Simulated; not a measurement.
The system is BaFeO3.

```xyz
5
Lattice="4.0200 0.0000 0.0000 0.0000 4.0200 0.0000 0.0000 0.0000 4.0200" Properties=species:S:1:pos:R:3 pbc="T T T"
Ba    0.0000    0.0000    0.0000
Fe    2.0100    2.0100    2.0100
O     2.0100    0.0000    2.0100
O     0.0000    2.0100    2.0100
O     2.0100    2.0100    0.0000
```

Base run:

- Program: an electronic-structure code
- Functional: r2SCAN
- Potentials or basis: built-in PAW
- Cutoff: 500 eV
- Density cutoff: 2000 eV
- k mesh: 7 × 7 × 7
- Occupations: fermi-dirac, width 0.05 eV
- Spin: collinear spin, ferromagnetic start
- Starting moments: [0.0, 3.0, 0.0, 0.0, 0.0] μB

Its results: band gap on the k mesh none (metal or under the smearing width); pressure -8.5 GPa; net moment 4.00 μB per cell; site moments Ba +0.01; Fe +3.37; O +0.12 μB.

Q: The run is repeated on the same cell with these changes: functional from r2SCAN to PBEsol; cutoff from 500 eV to 420 eV; density cutoff from 2000 eV to 1680 eV. What comes out?

A: Band gap on the k mesh none (metal or under the smearing width); pressure -12.3 GPa; net moment 3.86 μB per cell; site moments Ba +0.01; Fe +2.99; O +0.18 μB.

Caveats: a cell with one magnetic atom can't hold antiferromagnetic order, which such compounds often take; semilocal functionals often make such compounds metallic where correlation or magnetic order opens a gap, which also shifts bond lengths; the PAW data sets come from PBE, with cores solved anew for the run's functional, which leaves a small shift of forces and pressure; the magnetic or orbital state may not be the lowest (some runs).

Not every run made on this cell is shown here.

Wall times with 5 atoms in the input: PBEsol band structure, 3.8 s on 2 threads of AMD EPYC 9R45 (Zen 5); r2SCAN band structure, 8.8 s on 2 threads of Intel Xeon 6975P-C (Granite Rapids). Launch command: `dft run input.yaml --threads 2 --pin off --max-ram 5632MiB --backend cpu --events-out ev --progress --plain --runs-dir out`. The times give a sense of scale, and aren't a controlled comparison. The hosts were shared, so the times are rough. The program was a development build.
